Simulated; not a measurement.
Input of a run:

The input input.yaml:

```yaml
crystal:
  lattice:
    - [0.0, 2.9, 2.9]
    - [2.9, 0.0, 2.9]
    - [2.9, 2.9, 0.0]
  atoms:
    - { symbol: Sn, position: [0.5, 0.5, 0.5] }
    - { symbol: S, position: [0.0, 0.0, 0.0] }
kpoints:
  mp_grid: { grid: [6, 6, 6] }
scf:
  occupations: { method: fermi_dirac, width: 0.05 }
hamiltonian:
  xc: pbe0
  pseudopotentials: { kind: all_electron, datasets: crystal }
output:
  forces: true
  stress: true
```

Potentials or basis: all-electron PAW datasets made for the crystal.

Run with:

```bash
$ dft run input.yaml --threads 1 --pin off --max-ram 3072MiB --backend cpu --events-out ev --progress --plain --runs-dir out
```

Task: What does it give for the band gap on the k mesh?

Result: 0.67 eV, direct.

Task: Predict the pressure.

Result: -0.1 GPa.

Caveat: spin-orbit coupling is left out, which moves the levels of the heavy elements. A k mesh can miss the band edges.

Time and hardware: a run of the PBE0 single point behind this (2 atoms in its input) needed 2 min (wall time) on one thread of Arm Neoverse V2, with a peak memory of 0.79 GiB. The host was shared, so the time is rough. The program was a development build.
